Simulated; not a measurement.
Relax this structure to zero stress and force, keeping its symmetry:

```cif
data_structure
_symmetry_space_group_name_H-M 'P 1'
_symmetry_Int_Tables_number 1
_cell_length_a 6.1111
_cell_length_b 6.1111
_cell_length_c 6.1111
_cell_angle_alpha 135.358
_cell_angle_beta 99.898
_cell_angle_gamma 96.696
_cell_volume 148.27
loop_
_atom_site_label
_atom_site_type_symbol
_atom_site_fract_x
_atom_site_fract_y
_atom_site_fract_z
_atom_site_occupancy
Cd1 Cd 0.25000 0.38941 0.13941 1
Cd2 Cd 0.75000 0.11059 0.36059 1
P1 P 0.57370 0.82370 0.75000 1
P2 P 0.92630 0.67630 0.25000 1
As1 As 0.93565 0.75000 0.68565 1
As2 As 0.56435 0.25000 0.81435 1
```

Computed with an electronic-structure code, DFT PBE, scalar-relativistic, plane waves, PAW.

Cutoff 420 eV; k points 10×10×10 on the computed 6-atom cell (Γ-centred); Gaussian smearing, width 0.02 eV; no spin polarisation.

Question: What does it relax to?

Answer: The volume falls by 0.18 Å³/atom to 24.53 Å³/atom, and the energy falls by 0.7 meV/atom. Final structure:
```xyz
6
Lattice="-2.3176 3.8582 4.1147 2.3176 -3.8582 4.1147 2.3176 3.8582 -4.1147" Properties=species:S:1:pos:R:3 pbc="T T T"
Cd    0.6344    0.0000    2.0574
Cd   -0.6344    3.8582    2.0574
P     2.3176    1.9291    2.6998
P     0.0000    1.9291    5.5297
As    1.1588    3.4048    4.1147
As    1.1588    4.3115    0.0000
```

Course of the relaxation (steps run on the plane waves of an earlier cell, and the basis is chosen afresh near the end, so energy and pressure can step there; trial steps that raised the energy were taken back; energies are free energies):

| step | E − E_final (meV/atom) | largest force component (eV/Å) | P (GPa) | V (Å³/atom) |
| --- | --- | --- | --- | --- |
| 1 | 0.7 | 0.025 | -0.23 | 24.71 |
| 2 | 0.3 | 0.014 | 0.05 | 24.53 |
| 3 | 0.0 | 0.017 | 0.09 | 24.49 |
| 4 | 0.0 | 0.035 | 0.00 | 24.53 |
| 5 | 0.0 | 0.001 | 0.01 | 24.53 |
| 6 | 0.0 | 0.001 | 0.01 | 24.53 |

Cost: a run of the PBE cell relaxation behind this (6 atoms in its input) took 6.1 min on 2 threads of Arm Neoverse V1. Launch command: `dft run input.yaml --threads 2 --pin off --max-ram 5120MiB --backend cpu --events-out ev --progress --plain --runs-dir out`. The host was shared, so the time is rough. The program was a development build.
